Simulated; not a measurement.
## Notes on Ba$_{2}$CaMoO$_{6}$

```
CELL_PARAMETERS angstrom
0.00000 4.15823 4.15823
4.15823 0.00000 4.15823
4.15823 4.15823 0.00000
ATOMIC_POSITIONS crystal
Ba 0.25000 0.25000 0.25000
Ba 0.75000 0.75000 0.75000
Ca 0.00000 0.00000 0.00000
Mo 0.50000 0.50000 0.50000
O 0.72814 0.27186 0.27186
O 0.27186 0.72814 0.27186
O 0.27186 0.72814 0.72814
O 0.72814 0.27186 0.72814
O 0.27186 0.27186 0.72814
O 0.72814 0.72814 0.27186
```

Single point with PBE, no spin polarisation. Cutoff 420 eV, PAW datasets, 5×5×5 Γ-centred k mesh, fermi-dirac filling (width 0.1 eV).

**Question.** What do density and ELF say about some of the short contacts?

**Answer.** Mo–O at 1.90 Å: least valence density 1.09 e/Å³ and ELF 0.28 there. Ca–O at 2.26 Å: least valence density 0.33 e/Å³ and ELF 0.09 there, a closed-shell (ionic or weak) contact. Ba–O at 2.95 Å: least valence density 0.14 e/Å³ and ELF 0.07 there, a closed-shell (ionic or weak) contact. These are pseudo-fields; inside the PAW spheres they differ from the all-electron ones.

**Question.** Which atom feels the largest force, and which way?

**Answer.** The largest is on O10 (and as large on other atoms): 0.82 eV/Å, components (0.00, 0.00, 0.82). It makes 180° with the line to a nearest neighbour, Mo4 at 1.90 Å, pointing away from it.

**Question.** How is the charge shared?

**Answer.** Bader charges in e: Ba +1.56, Ca +1.52, Mo +2.78, O -1.24. In the mean Mo gives up most and O takes most.

**Question.** What is the character of the valence top and the conduction bottom?

**Answer.** Within 0.7 eV of the edges, the states project mainly on O p (95 %) below the gap and on Mo d (55 %) and O p (29 %) above it.

**Question.** Is it stable against the elements?

**Answer.** -2.67 eV an atom against the elements' usual phases (free molecules for gases, crystals otherwise, with no correction for O₂ or N₂), so it is bound against them; other compounds may still compete. Relaxing would lower it.

**Question.** What does the stress say?

**Answer.** The pressure is 7.6 GPa (compression positive), so with the atoms held at these fractions the cell would first expand; the forces are large, so a full relaxation may end otherwise.

**Question.** Metal or insulator? Give the gap.

**Answer.** The gap is 2.29 eV, indirect (the least direct gap found is 2.33 eV).

Origin: a database entry at a rescaled volume.

The run behind this (10 atoms in its input) took 77 s of wall time on one thread (processor not recorded). The program was a development build.
